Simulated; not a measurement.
Geometry optimisation: input, command and trajectory.

```yaml
crystal:
  lattice:
    - [-2.0616982779, 2.0616982779, 3.4055555579]
    - [2.0616982779, -2.0616982779, 3.4055555579]
    - [2.0616982779, 2.0616982779, -3.4055555579]
  atoms:
    - { symbol: Sr, position: [0.0, 0.0, 0.0] }
    - { symbol: C, position: [0.4074559349, 0.4074559349, 0.0] }
    - { symbol: C, position: [0.5925440651, 0.5925440651, 0.0] }
basis:
  ecutwfc: 420
kpoints:
  mp_grid: { grid: [10, 10, 10] }
hamiltonian:
  xc: pbe
scf:
  occupations: { method: gaussian, width: 0.02 }
output:
  forces: true
  stress: true
  eigenvalues: true
  write_density: true
  write_potential: true
  elf: true
  volumetric_format: npy
relax:
  adjacent_minimum: "off"
  f_tol: 0.005
  max_steps: 80
  cell: { stress_tol: 0.05 }
```

```bash
dft run input.yaml --threads 1 --pin off --max-ram 2560MiB --backend cpu --events-out ev --progress --plain --runs-dir out
```

Method: DFT PBE, scalar-relativistic, plane waves, PAW.

Of 5 frames 4 are shown, positions in Å and forces in eV/Å; the SCF threshold varies from step to step. Steps run on the plane waves of an earlier cell, with a Pulay correction in the pressure. The basis is chosen afresh for the last frame, the zero of the energies, and at times for earlier ones too; energy and pressure step there, also at an unchanged geometry. The mark taken_back stands on steps that the optimiser undid.

```xyz
3
Lattice="-2.0617 2.0617 3.4056 2.0617 -2.0617 3.4056 2.0617 2.0617 -3.4056" Properties=species:S:1:pos:R:3:forces:R:3 pbc="T T T" step=1 free_energy_over_end_meV_per_atom=0.01 pressure_GPa=-0.02
Sr    0.0000    0.0000    0.0000    0.0000    0.0000    0.0000
C     0.0000    0.0000    2.7752    0.0000    0.0000   -0.0421
C     0.0000    0.0000    4.0359    0.0000    0.0000    0.0421
3
Lattice="-2.0609 2.0609 3.3988 2.0609 -2.0609 3.3988 2.0609 2.0609 -3.3988" Properties=species:S:1:pos:R:3:forces:R:3 pbc="T T T" step=2 free_energy_over_end_meV_per_atom=-0.04 pressure_GPa=0.11 taken_back
Sr    0.0000    0.0000    0.0000    0.0000    0.0000    0.0000
C     0.0000    0.0000    2.7683    0.0000    0.0000    0.0079
C     0.0000    0.0000    4.0294    0.0000    0.0000   -0.0079
3
Lattice="-2.0616 2.0616 3.4028 2.0616 -2.0616 3.4028 2.0616 2.0616 -3.4028" Properties=species:S:1:pos:R:3:forces:R:3 pbc="T T T" step=3 free_energy_over_end_meV_per_atom=-0.02 pressure_GPa=0.01
Sr    0.0000    0.0000    0.0000    0.0000    0.0000    0.0000
C     0.0000    0.0000    2.7723    0.0000    0.0000   -0.0059
C     0.0000    0.0000    4.0334    0.0000    0.0000    0.0059
3
Lattice="-2.0616 2.0616 3.4029 2.0616 -2.0616 3.4029 2.0616 2.0616 -3.4029" Properties=species:S:1:pos:R:3:forces:R:3 pbc="T T T" step=5 free_energy_over_end_meV_per_atom=0.00 pressure_GPa=0.00
Sr    0.0000    0.0000    0.0000    0.0000    0.0000    0.0000
C     0.0000    0.0000    2.7723    0.0000    0.0000   -0.0008
C     0.0000    0.0000    4.0334    0.0000    0.0000    0.0008
```

Time: 59 s on 1 thread of Intel(R) Xeon(R) Processor @ 2.50GHz (Skylake/Cascade Lake), with other jobs on the host, peak memory 0.41 GiB.